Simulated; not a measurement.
Runs of the program on ZrH. Symmetry: I-4m2, No. 119, tetragonal system. Conventional cell: a = 3.288 Å, b = 3.288 Å, c = 5.009 Å, α = 90.00°, β = 90.00°, γ = 90.00°. Zr (site symmetry -4m2) has 4 H at 2.07 Å as nearest neighbours. H (site symmetry -4m2) has 4 Zr at 2.07 Å as nearest neighbours. The cell comes from a database or a generator and needn't be the stable form of this composition.

| share of exact exchange | gap on the mesh (eV) | pressure (GPa) |
| --- | --- | --- |
| 0.25 | none | (b) |
| 0.5 | none | (c) |
| 0.05 | none | -1.4 |
| 0.1 | none | -1.6 |
| 0.2 | none | -1.9 |
| 0.4 | none | (a) |
| 0.3 | none | -2.1 |
| 0.15 | none | -1.8 |

Alike in all rows: task single point; level HSE06 form with a typed share of exact exchange; potentials or basis built-in PAW; no spin polarisation; cell as given; k mesh 6 × 6 × 6; cutoff (eV) 420; smearing fermi-dirac 0.05 eV; the mesh is coarse, so values aren't converged.

Problem. Fill in the values left out.

Solution. (a) -2.5; (b) -2.0; (c) -2.9.

Caveats: all runs use coarse meshes; the PAW data sets come from PBE, with cores solved anew for the run's functional, which leaves a small shift of forces and pressure; the thresholds are loose for stress.

A k mesh can miss the band edges, and the runs leave out spin-orbit coupling on Zr.

A gap of «none» marks a metal or a gap under the smearing width.

Time and hardware: 8 timed runs behind this (inputs of 2 atoms) took 23 to 35 s of wall time each (median 32 s), on 2 threads of Intel Xeon at 2.7 GHz. Launch command: `dft run input.yaml --threads 2 --pin off --max-ram 5632MiB --backend cpu --events-out ev --progress --plain --runs-dir out`. The hosts were shared, so the times are rough. The program was a development build.
